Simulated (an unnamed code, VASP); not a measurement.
# Ca: VASP beside the unnamed code

File INCAR:

```
PREC = Accurate ; ENCUT = 600
EDIFF = 1E-7 ; ISMEAR = -1
SIGMA = 0.05 ; LREAL = F
LASPH = T ; NELM = 80
ALGO = Normal ; ISIF = 3
LWAVE = F ; LCHARG = F
GGA = PE ; IBRION = 2
NSW = 60 ; EDIFFG = -0.01
```

The input KPOINTS:

```
Automatic mesh
0
Gamma
  8 8 8
```

The input POSCAR:

```
Ca
1.0
    0.0000000000      2.7942000000      2.7942000000
    2.7942000000      0.0000000000      2.7942000000
    2.7942000000      2.7942000000      0.0000000000
Ca
1
Direct
    0.0000000000      0.0000000000      0.0000000000
```

File input.yaml:

```yaml
crystal:
  lattice:
    - [0.0, 2.7942, 2.7942]
    - [2.7942, 0.0, 2.7942]
    - [2.7942, 2.7942, 0.0]
  atoms:
    - { symbol: Ca, position: [0.0, 0.0, 0.0] }
hamiltonian:
  xc: pbe
  pseudopotentials: { kind: paw }
kpoints:
  mp_grid: { grid: [8, 8, 8] }
scf:
  occupations: { method: fermi_dirac, width: 0.05 }
output:
  forces: true
  stress: true
  eigenvalues: true
relax:
  f_tol: 0.01
  max_steps: 40
  cell: { stress_tol: 0.05 }
```

Alike in both runs: task relaxation of cell and atoms; functional PBE; k mesh 8 × 8 × 8; occupations fermi-dirac, width 0.05 eV; no spin polarisation.

|  | VASP | unnamed code |
| --- | --- | --- |
| version | VASP 6.6.1 | unnamed code |
| potentials or method | VASP PAW PBE potentials, release 64 (Ca_sv) | unnamed-code PAW |
| plane-wave cutoff (eV) | 600 | 420 |
| valence electrons in the cell | 10 | 10 |

|  | VASP | unnamed code | unnamed code less VASP |
| --- | --- | --- | --- |
| gap on the k mesh at the Fermi level, each at its own relaxed structure (eV) | none | none | - |
| relaxed volume (Å³/atom) | 42.26 | 42.13 | -0.126 |
| relaxed cell length with the largest relative difference (Å) | 3.910 | 3.906 | -0.0039 |
| energy change over the relaxation (meV/atom) | -2 | -3 | -0.3 |

A gap of «none» marks a metal or a gap that the smearing closes.

Caveats: the plane-wave basis is chosen anew once the cell has moved, so the energies of steps on either side of that aren't comparable (unnamed code).

Run times:

- unnamed code: 2.1 s of wall time on 2 threads of an Arm Neoverse V1, started by `dft run input.yaml --threads 2 --pin off --max-ram 5632MiB --backend cpu --events-out ev --progress --plain --runs-dir out`.

Each time is that of a single run on a host shared with other jobs, which can slow it. The unnamed code's time covers its whole relaxation, of 4 steps. The unnamed code was a development build. These times show the scale of the cost.
